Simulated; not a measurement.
## MgSiH6O6, one structure, two calculations

Cell: a COD entry (perhaps calculated rather than measured), its atoms then relaxed with PBE in this cell.

Space group P2_1 (No. 4); a = 5.1131, b = 5.1898, c = 7.3303 Å, β = 90.03°.

| site | Wyckoff | site symmetry | x | y | z |
| --- | --- | --- | --- | --- | --- |
| Mg | 2a | 1 | 0.7523 | 0.5083 | 0.2510 |
| Si | 2a | 1 | 0.2523 | 0.0081 | 0.2493 |
| H5 | 2a | 1 | 0.4602 | 0.7988 | 0.4894 |
| H7 | 2a | 1 | 0.9647 | 0.7054 | 0.9856 |
| H9 | 2a | 1 | 0.3008 | 0.5439 | 0.7738 |
| H11 | 2a | 1 | 0.7722 | 0.9549 | 0.7314 |
| H13 | 2a | 1 | 0.9313 | 0.8544 | 0.4486 |
| H15 | 2a | 1 | 0.4082 | 0.6902 | 0.0495 |
| O17 | 2a | 1 | 0.3703 | 0.9658 | 0.4793 |
| O19 | 2a | 1 | 0.8698 | 0.5408 | 0.9798 |
| O21 | 2a | 1 | 0.8885 | 0.8119 | 0.6892 |
| O23 | 2a | 1 | 0.4398 | 0.6671 | 0.8129 |
| O25 | 2a | 1 | 0.9471 | 0.8510 | 0.3135 |
| O27 | 2a | 1 | 0.3995 | 0.7053 | 0.1854 |

One atom of each set is listed.

First run. All values are calculated (DFT, PBE, plane waves and PAW, scalar-relativistic, 420 eV cutoff, Γ-centred 4×4×3 k-points, Fermi–Dirac smearing 0.02 eV), not measured.

| site | V_zz (10²¹ V/m²) | η |
| --- | --- | --- |
| Mg | 0.54 | 0.35 |
| Si | 0.67 | 0.68 |
| H5 | 3.53 | 0.10 |
| H7 | 3.55 | 0.09 |
| H9 | 2.94 | 0.11 |
| H11 | 2.83 | 0.09 |
| H13 | 3.10 | 0.09 |
| H15 | 2.88 | 0.10 |
| O17 | 10.87 | 0.95 |
| O19 | 10.88 | 0.91 |
| O21 | 8.91 | 0.94 |
| O23 | 9.15 | 0.94 |
| O25 | 9.67 | 0.91 |
| O27 | 9.60 | 0.94 |

Second run. The same atoms and settings, except that the functional is r2SCAN and the cutoff is 500 eV.

Problem. What does the second run give?

Solution. 

```json
{"site": "Mg", "V_zz": "0.57", "η": "0.34", "change of V_zz": "+0.03"}
{"site": "Si", "V_zz": "0.69", "η": "0.66", "change of V_zz": "+0.02"}
{"site": "H5", "V_zz": "3.44", "η": "0.10", "change of V_zz": "-0.09"}
{"site": "H7", "V_zz": "3.46", "η": "0.10", "change of V_zz": "-0.09"}
{"site": "H9", "V_zz": "2.84", "η": "0.12", "change of V_zz": "-0.10"}
{"site": "H11", "V_zz": "2.74", "η": "0.10", "change of V_zz": "-0.09"}
{"site": "H13", "V_zz": "3.01", "η": "0.10", "change of V_zz": "-0.09"}
{"site": "H15", "V_zz": "2.78", "η": "0.11", "change of V_zz": "-0.10"}
{"site": "O17", "V_zz": "11.30", "η": "0.92", "change of V_zz": "+0.43"}
{"site": "O19", "V_zz": "11.29", "η": "0.88", "change of V_zz": "+0.41"}
{"site": "O21", "V_zz": "9.28", "η": "0.92", "change of V_zz": "+0.37"}
{"site": "O23", "V_zz": "9.58", "η": "0.92", "change of V_zz": "+0.43"}
{"site": "O25", "V_zz": "10.07", "η": "0.89", "change of V_zz": "+0.40"}
{"site": "O27", "V_zz": "9.99", "η": "0.91", "change of V_zz": "+0.39"}
```

The largest change of V_zz is on O23, from 9.15 to 9.58. In per cent, |V_zz| changes by +4 on Mg, +2 on Si, -3 to -2 on H, +4 to +5 on O (all sites that start above 0.5).

The database entry as given showed forces above 3 eV/Å or a pressure above 30 GPa, though relaxing it moves no atom far.
For the second run: The largest force is 0.4 eV/Å, so the atoms aren't at the calculated equilibrium and relaxing them would move these values.

Cost: of two timed runs behind this (inputs of 28 atoms), the shorter needed 84 s of wall time and the longer 3.5 min, on one thread of Intel Xeon Platinum 8375C (Ice Lake). Launch command: `dft run input.yaml --threads 1 --pin off --max-ram 3072MiB --backend cpu --events-out ev --progress --plain --runs-dir out`. The hosts were shared with other jobs. The program was a development build.
